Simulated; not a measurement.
The system is CuO (Tenorite).

```
Cu O
1.0
     2.34185   -1.71130    0.00000
     2.34185    1.71130    0.00000
    -0.85003    0.00000    5.05787
Cu O
2 2
Cartesian
  0.7459 -0.8557 2.5289
  1.1709 0.8557 0.0000
  1.7043 0.2793 3.7934
  2.1293 -0.2793 1.2645
```

- Program: an electronic-structure code
- Task: relaxation of cell and atoms
- Functional: RPBE
- Dispersion: D4
- Potentials or basis: built-in PAW
- Cutoff: 420 eV (not typed: the program's choice for these potentials)
- k mesh: 10 × 10 × 5
- Occupations: fermi-dirac, width 0.05 eV
- Spin: no spin polarisation

At the start: volume 10.13 Å³/atom.

**Question.** How do energy, volume and symmetry change on relaxing?

**Answer.** It ends after 33 steps and the volume is 10.88 Å³/atom (+7.4 %); space group C2/c (No. 15, to 0.05 Å).

Step by step:
| step | energy change (eV) | largest force (eV/Å) | volume (Å³) |
| --- | --- | --- | --- |
| 1 | 0.0000 | 0.1821 | 40.54 |
| 2 | -0.0064 | 0.1645 | 40.97 |
| 3 | -0.0146 | 0.0275 | 41.78 |
| 4 | -0.0158 | 0.0016 | 41.80 |
| 5 | -0.0168 | 0.0052 | 41.92 |
| 6 | -0.0167 | 0.0004 | 41.97 |
| 7 | -0.0268 | 0.0017 | 41.97 |
| 8 | -0.0282 | 0.0004 | 42.30 |
| 9 | -0.0280 | 0.0058 | 42.57 |
| 10 | -0.0279 | 0.0007 | 42.61 |
| 11 | -0.0279 | 0.0001 | 42.60 |
| 12 | -0.0323 | 0.0008 | 42.60 |
| 13 | -0.0327 | 0.0019 | 42.80 |
| 14 | -0.0323 | 0.0015 | 42.97 |
| 15 | -0.0324 | 0.0003 | 42.95 |
| 16 | -0.0347 | 0.0006 | 42.95 |
| 17 | -0.0349 | 0.0017 | 43.10 |
| 18 | -0.0346 | 0.0046 | 43.20 |
| 19 | -0.0347 | 0.0010 | 43.19 |
| 20 | -0.0363 | 0.0015 | 43.19 |
| 21 | -0.0363 | 0.0013 | 43.30 |
| 22 | -0.0362 | 0.0026 | 43.34 |
| 23 | -0.0362 | 0.0000 | 43.35 |
| 24 | -0.0372 | 0.0007 | 43.35 |
| 25 | -0.0373 | 0.0009 | 43.42 |
| 26 | -0.0372 | 0.0022 | 43.45 |
| 27 | -0.0372 | 0.0000 | 43.44 |
| 28 | -0.0377 | 0.0005 | 43.44 |
| 29 | -0.0377 | 0.0012 | 43.49 |
| 30 | -0.0382 | 0.0015 | 43.49 |
| 31 | -0.0381 | 0.0016 | 43.56 |
| 32 | -0.0382 | 0.0000 | 43.53 |
| 33 | -0.0383 | 0.0003 | 43.53 |

Final structure:
```
CELL_PARAMETERS angstrom
2.09042 -2.00547 0.14776
2.09042 2.00547 0.14776
-0.43964 0.00000 5.16017
ATOMIC_POSITIONS crystal
Cu 0.50000 0.00000 0.50000
Cu 0.00000 0.50000 0.00000
O 0.49551 0.50449 0.75000
O 0.50449 0.49551 0.25000
```

Caveat: the plane-wave basis is chosen anew once the cell has moved, so the energies of steps on either side of that aren't comparable; the pressure holds a Pulay correction of +0.6 GPa for the finite cutoff; the run has no spin polarisation; the PAW data sets come from PBE, with cores solved anew for the run's functional, which leaves a small shift of forces and pressure.

Run time: the RPBE+D4 cell relaxation behind this (4 atoms in its input) took 5.2 min of wall time on 2 threads of Intel Xeon at 2.5 GHz (Skylake/Cascade Lake), with a peak memory of 0.47 GiB. Launch command: `dft run input.yaml --threads 2 --pin off --max-ram 5632MiB --backend cpu --events-out ev --progress --plain --runs-dir out`. The host was shared, and the program was a development build.
